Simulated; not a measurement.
AlGaP$_{2}$: Al vacancy

The calculation used DFT PBE, scalar-relativistic, plane waves, PAW. (420 eV cutoff, 3×3×3 k-mesh, Gaussian smearing of 0.01 eV, collinear spin)

Host crystal, relaxed:

```yaml
crystal:
  lattice:
    - [3.89608, 0.00000, 0.00000]
    - [0.00000, 3.89608, 0.00000]
    - [0.00000, 0.00000, 5.50200]
  atoms:
    - { symbol: Al, position: [0.50000, 0.50000, 0.50000] }
    - { symbol: Ga, position: [0.00000, 0.00000, 0.00000] }
    - { symbol: P, position: [0.00000, 0.50000, 0.25116] }
    - { symbol: P, position: [0.50000, 0.00000, 0.74884] }
```

Supercell of 32 atoms, rows in host cell vectors: 0 2 1; 0 -2 1; 2 0 -1. Atoms relax at the host's cell, keeping the symmetry that the supercell leaves at the site. The cell is small, so energies carry finite-size errors of tenths of an eV. The host's Kohn–Sham gap is 1.63 eV. Atoms are taken from and returned to the elements' standard states. Charged cells are corrected for image charges with the computed static dielectric tensor (mean 11.6) and aligned with the host's potential at far atoms (alignment terms reach 0.62 eV; the program doubts the alignment in some charges, where it is up to 0.62 eV). No band-filling term is added, and the Fermi level counts from the host's valence band top.

Starting moments were lost in some runs.

Defect: Al vacancy set at (0.500, 0.500, 0.500) of the host cell. Before relaxation its nearest neighbours are 4 P at 2.38 Å.

| charge | E_f at the valence band top (eV) | over the neutral state (eV) | moment (μB) | largest move (Å) | atoms near the site |
| --- | --- | --- | --- | --- | --- |
| 0 | 4.96 | 0.00 | 1.89 | 0.07 | 4 P at 2.31 Å |
| -1 | 5.28 | 0.32 | 0.89 | 0.13 | 4 P at 2.25 Å |
| -2 | 5.99 | 1.02 | 0.00 | 0.17 | 4 P at 2.21 Å |

Among the charges computed the stable one is 0 at the valence band top, changing to -1 at 0.32 eV, changing to -2 at 0.70 eV. In charge 0, -1, -2 the cell has partly filled bands: a level of the defect may be part filled, the carrier may sit in the host's bands, or levels may cross between the k points, so transitions that involve it are doubtful. Without the alignment that the program doubts, the level (0/-1) would lie at -0.02 eV, outside the gap, so these runs don't decide whether the defect changes charge there. Fractional moments come from partly filled bands of the small cell.

Run times: 7 of the runs behind this took 1.9 s to 5.8 min of wall time each (median 28 s), on 1 to 4 threads of Arm Neoverse V1 (where recorded). For example: PBE single point (32 atoms), 26 s on 4 threads; PBE relaxation (3 runs, 31 atoms), 3 to 5.8 min each on 4 threads. Launch command of the longest: `dft run input.yaml --threads 4 --pin off --max-ram 8192MiB --backend cpu --events-out ev --progress --plain --runs-dir out`. The times give a sense of scale, and aren't a controlled comparison. Some machines were shared with other jobs. The program was a development build.
